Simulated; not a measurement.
Debugging a comparison of functionals at one structure of VO₂, space group P4_2/mnm (the Python package of the program (0.2.0)).

`xc_vo2.py`:
```python
"""Functional comparison for VO2 (totals differ with the potentials too)."""

import dft as az

ECUT = 450
KMESH = (6, 6, 9)


def main() -> None:
    xtal = (
        az.Lattice.from_parameters(4.53, 4.53, 2.869, alpha=90, beta=90, gamma=90)
        .space_group(136, hermann_mauguin="P42/mnm")
        .atom("V", (0.0, 0.0, 0.0))
        .atom("O", (0.305, 0.305, 0.0))
        .moments(V=1.5)
    )

    setup = (
        xtal.calculation()
        .basis(ECUT)
        .kpoints(mesh=KMESH)
        .occupations(az.OccupationsMethod.FERMI_DIRAC)
        .spin("collinear")
    )

    rows = []
    for value in ["blyp", "revpbe", "pbesol"]:
        data = setup.functional(value).run(outdir="tmp").report
        rows.append((value, data["free_energy_ev"] / len(data["lattice"]["sites"]), data["n_iterations"], data["magnetization_mub"], data["n_kpoints"]))

    print("  functional   F/atom (eV)    iterations  moment (muB)      k-points")
    for row in rows:
        print(f"{str(row[0]):>12s}  {row[1]:12.5f}  {row[2]:12d}  {row[3]:12.3f}  {row[4]:12d}")


if __name__ == "__main__":
    main()
```

Output of `python xc_vo2.py`:
```text
Traceback (most recent call last):
  File "xc_vo2.py", line 37, in <module>
    main()
    ~~~~^^
  File "xc_vo2.py", line 28, in main
    data = setup.functional(value).run(outdir="tmp").report
           ~~~~~~~~~~~~~~~~~~~~~~~~~~~^^^^^^^^^^^^^^
TypeError: Calculation.run() got an unexpected keyword argument 'outdir'
```

Find the fault and give the corrected script.

The fault: run() has no such keyword. Mended:

```diff
--- before
+++ after
@@ -27,3 +27,3 @@
     for value in ["blyp", "revpbe", "pbesol"]:
-        data = setup.functional(value).run(outdir="tmp").report
+        data = setup.functional(value).run().report
         rows.append((value, data["free_energy_ev"] / len(data["lattice"]["sites"]), data["n_iterations"], data["magnetization_mub"], data["n_kpoints"]))
```

After the fix:

Output of `python xc_vo2.py`:
```text
  functional   F/atom (eV)    iterations  moment (muB)      k-points
        blyp   -1353.35968            10         1.975            50
      revpbe   -1351.66137            12         1.992            50
      pbesol   -1336.38755            11         1.969            50
```

Caveats:
- Other magnetic orders than the one started from may lie lower.
- BLYP can be off by several per cent in the lattices of metals, and by several GPa in the pressure at a fixed cell.
- For a metal this k-point mesh is coarse: on a finer one energies can move by several to tens of meV an atom and pressures by half a GPa or more, differences at one mesh by less.
- This is a high-temperature or high-pressure form, not the ambient phase.
- Without a Hubbard U or exact exchange, semilocal functionals often make such 3d compounds metallic or too weakly gapped.
- The structure is a deposited one; some such entries were measured under pressure or heat, so a shift against it needn't be the functional's error alone.
- Total energies of different functionals can't be compared; pressures, moments and gaps at this one structure can.
- Finished in 47 s on 1 thread of Arm Neoverse V1 (shared host), peak memory 0.51 GiB.
